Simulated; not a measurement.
# LaGaO₃

Computed with an electronic-structure code (plane waves, PAW, 500 eV cutoff): r²SCAN, scalar-relativistic, no spin polarisation, 4×4×4 k-mesh, Gaussian smearing of 0.05 eV. The datasets are the program's generated set soft_2.

```cif
data_structure
_symmetry_space_group_name_H-M 'P 1'
_symmetry_Int_Tables_number 1
_cell_length_a 5.4776
_cell_length_b 5.4776
_cell_length_c 5.4776
_cell_angle_alpha 60.642
_cell_angle_beta 60.642
_cell_angle_gamma 60.642
_cell_volume 117.90
loop_
_atom_site_label
_atom_site_type_symbol
_atom_site_fract_x
_atom_site_fract_y
_atom_site_fract_z
_atom_site_occupancy
La1 La 0.25000 0.25000 0.25000 1
La2 La 0.75000 0.75000 0.75000 1
Ga1 Ga 0.00000 0.00000 0.00000 1
Ga2 Ga 0.50000 0.50000 0.50000 1
O1 O 0.81081 0.68919 0.25000 1
O2 O 0.25000 0.81081 0.68919 1
O3 O 0.68919 0.25000 0.81081 1
O4 O 0.18919 0.31081 0.75000 1
O5 O 0.75000 0.18919 0.31081 1
O6 O 0.31081 0.75000 0.18919 1
```

The chain of runs began from a cell as deposited in COD, expanded in volume.

Path: Γ–T–H2 | H0–L–Γ–S0 | S2–F–Γ, with Γ = (0.000, 0.000, 0.000), T = (0.500, 0.500, 0.500), H2 = (0.748, 0.252, 0.500), H0 = (0.500, -0.252, 0.252), L = (0.500, 0.000, 0.000), S0 = (0.376, -0.376, 0.000), S2 = (0.624, 0.000, 0.376), F = (0.500, 0.000, 0.500) in reciprocal vectors of the calculation's cell.

Q: Is it a metal or an insulator, and if it has a gap, where are the band edges on this path?

A: An insulator with a gap of 4.45 eV on the path, the valence band topping between Γ and S0 and the conduction band bottoming at Γ; the smallest direct gap is 4.59 eV.

Bands as a text map, energy in eV from the Fermi level (dashes), each leg drawn with the same width:
```
  4.86 |  ** **       *******    ** ***********  
  4.57 | *  *           ******   ***        **** 
  4.29 |* *                ******  *         * **
  4.00 |****               ********          ****
  3.71 |** *              ******* *            **
  3.43 |*****************************************
  3.14 |*****************************************
  2.86 | ***              ****  ***          *** 
  2.57 |*                    *****             **
  2.29 |**                    ***               *
  2.00 |                                         
  1.71 |                                         
  1.43 |                                         
  1.14 |                                         
  0.86 |                                         
  0.57 |                                         
  0.29 |                                         
  0.00 |-----------------------------------------
 -0.29 |                                         
 -0.57 |                                         
 -0.86 |                                         
 -1.14 |                                         
 -1.43 |                                         
 -1.71 |                                         
 -2.00 |                                         
 -2.29 |*             ***************************
 -2.57 |****   *******  ***********     *********
 -2.86 |*******  ****  *  **************  *******
        Γ    T    HH     L     Γ     SS    F    Γ
```

Formal charges La³⁺, Ga³⁺, O²⁻ balance and leave closed shells on every ion, so a band insulator is expected, and the gap is 4.45 eV.

Within 0.6 eV of the edges the projected states are 93 % O 2p at the top of the valence band and 34 % La 4f at the bottom of the conduction band. The conduction edge mixes several shells, so no single label fits the gap.

Kohn–Sham gaps of semilocal functionals lie under measured ones, often by a third or more. For elements this heavy, spin–orbit coupling would shift levels and gaps; it isn't included here.

The r2SCAN single point behind this (10 atoms in its input) took 8 s of wall time on 4 threads of Intel Xeon 6975P-C (Granite Rapids), with a peak memory of 1.1 GiB. Command: `dft run input.yaml --threads 4 --pin off --max-ram 8192MiB --backend cpu --events-out ev --progress --plain --runs-dir out`. The host was shared with other jobs. The program was a development build.
